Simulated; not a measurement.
## ZrSiO4: Ga on a Zr site

Level of theory: PBEsol, collinear spin where a state has unpaired electrons to hold, scalar-relativistic; plane waves to 420 eV (PAW set soft_2), k-mesh 2×2×2.

The relaxed host crystal (Kohn–Sham gap 4.70 eV over the whole zone):

```cif
data_structure
_symmetry_space_group_name_H-M 'P 1'
_symmetry_Int_Tables_number 1
_cell_length_a 5.5514
_cell_length_b 5.5514
_cell_length_c 5.5514
_cell_angle_alpha 106.846
_cell_angle_beta 106.846
_cell_angle_gamma 114.860
_cell_volume 130.82
loop_
_atom_site_label
_atom_site_type_symbol
_atom_site_fract_x
_atom_site_fract_y
_atom_site_fract_z
_atom_site_occupancy
Zr1 Zr 0.00000 0.00000 0.00000 1
Zr2 Zr 0.75000 0.25000 0.50000 1
Si1 Si 0.50000 0.50000 0.00000 1
Si2 Si 0.25000 0.75000 0.50000 1
O1 O 0.13461 0.31898 0.81563 1
O2 O 0.06898 0.75335 0.68437 1
O3 O 0.06898 0.38461 0.31563 1
O4 O 0.50335 0.31898 0.18437 1
O5 O 0.68102 0.49665 0.81563 1
O6 O 0.61539 0.93102 0.68437 1
O7 O 0.24665 0.93102 0.31563 1
O8 O 0.68102 0.86539 0.18437 1
```

Supercell of 36 atoms, rows of the matrix [[-1,0,-1],[0,1,1],[2,1,0]] times the cell vectors; Ga on a Zr site at (0.000, 0.000, 0.000) in fractions of the cell above. Atoms are relaxed at the host's cell; charged cells sit in a uniform background. The cell loses 1 of its 6 Zr, so this is a heavily doped crystal.

The defect was relaxed in the charges 0, -1. Distances from the Ga atom (Å), by shell of the perfect crystal:

| shell | perfect crystal | state A | state B |
| --- | --- | --- | --- |
| 4 O | 2.13 | 2.11 | 2.10 |
| 4 O | 2.26 | 2.30 | 2.30 |
| 2 Si | 2.99 | 2.96 | 2.97 |

| state | moment of the cell (μB) | moment on Ga (μB) | gap of the cell on the mesh (eV) | carriers |
| --- | --- | --- | --- | --- |
| A | 0.00 | 0.00 | 3.57 | none in the bands |
| B | 0.24 | 0.00 | 0.00 | in a band of the host or near its edge |

On this mesh the host's own supercell has a gap of 4.73 eV.

Q: Which state has which charge?

A: A has charge -1; B has charge 0.

At charge 0 a carrier lies in a band of the host or at its edge (levels aligned by the semicore states), so it isn't shown to be bound to the defect (semilocal functionals spread carriers too far and can miss a bound one), and no level is taken from that state.

No formation energy is given, since the neutral cell holds a carrier in a band.

Relaxed cell at charge -1:

```
ZrSiO4 Ga_Zr charge -1
1.0
     0.0000   -6.6162    0.0000
     6.6162    0.0000    0.0000
    -3.3081    3.3081    8.9654
Ga Zr Si O
1 5 6 24
Direct
  0.3333 0.3333 0.6667
  0.0003 0.0003 0.0006
  0.6664 0.6664 0.3327
  0.5833 0.0833 0.1667
  0.2508 0.7508 0.5015
  0.9159 0.4159 0.8318
  0.1680 0.1680 0.3361
  0.8333 0.8333 0.6667
  0.4986 0.4986 0.9973
  0.0833 0.5833 0.1667
  0.7514 0.2514 0.5028
  0.4152 0.9152 0.8305
  0.6295 0.4411 0.8822
  0.2907 0.1064 0.2129
  0.9557 0.7727 0.5454
  0.0238 0.7095 0.0475
  0.6900 0.3737 0.3799
  0.3554 0.0424 0.7107
  0.0238 0.3381 0.0475
  0.6900 0.0062 0.3799
  0.3554 0.6683 0.7107
  0.9222 0.1064 0.2129
  0.5896 0.7727 0.5454
  0.2527 0.4411 0.8822
  0.5602 0.3759 0.1205
  0.2256 0.0372 0.4511
  0.8940 0.7110 0.7880
  0.9572 0.6429 0.2858
  0.6242 0.3113 0.6226
  0.2929 0.9767 0.9534
  0.3286 0.6429 0.2858
  0.9984 0.3113 0.6226
  0.6605 0.9767 0.9534
  0.2256 0.4140 0.4511
  0.8940 0.0770 0.7880
  0.5602 0.7445 0.1205
```

Caveats: semilocal functionals make gaps too small, which shifts levels too; small supercell, so energies and levels can be off by tenths of an eV; the atoms kept the symmetry of the start, so a distorted state could lie lower.

Gallium acts here as a trivalent substituent for tetravalent zirconium, so the site lacks one electron. At charge -1 that electron is supplied, the O 2p shell is filled and the cell has no moment. In the neutral cell the hole lies in oxygen-derived valence states, and the zero moment on Ga argues against an open-shell Ga centre. The moment of only 0.24 μB suggests a partly polarised, band-like hole, and the near-identical distances in the two states fit this.

Ga(III) is small for this eight-oxygen cage. The nearer oxygens move in only slightly, to 2.11 Å at charge -1, still long for Ga–O bonds, while the outer four recede to 2.30 Å and interact weakly. The stiff silicate tetrahedra probably limit the contraction, and the lower cation charge weakens both the pull on oxygen and the repulsion of silicon, which moves closer.

The narrower gap at charge -1 suggests defect-derived states, but doesn't show whether they are filled O 2p or empty Ga 4s in character.

Time and hardware: 6 of the runs behind this needed 3 to 54 s of wall time each (median 11 s), on 8 threads of Arm Neoverse V2. Of these: PBEsol single point (36 atoms), 3 s; PBEsol cell relaxation (12 atoms), 12 s; PBEsol relaxation (2 runs, 36 atoms), 10 to 33 s each; PBEsol phonon run, 54 s. Launch command: `dft run input.yaml --threads 8 --pin off --max-ram 16384MiB --backend cpu --events-out ev --progress --plain --runs-dir out`. The times give a sense of scale, and aren't a controlled comparison. The machines were shared, and the program was a development build.
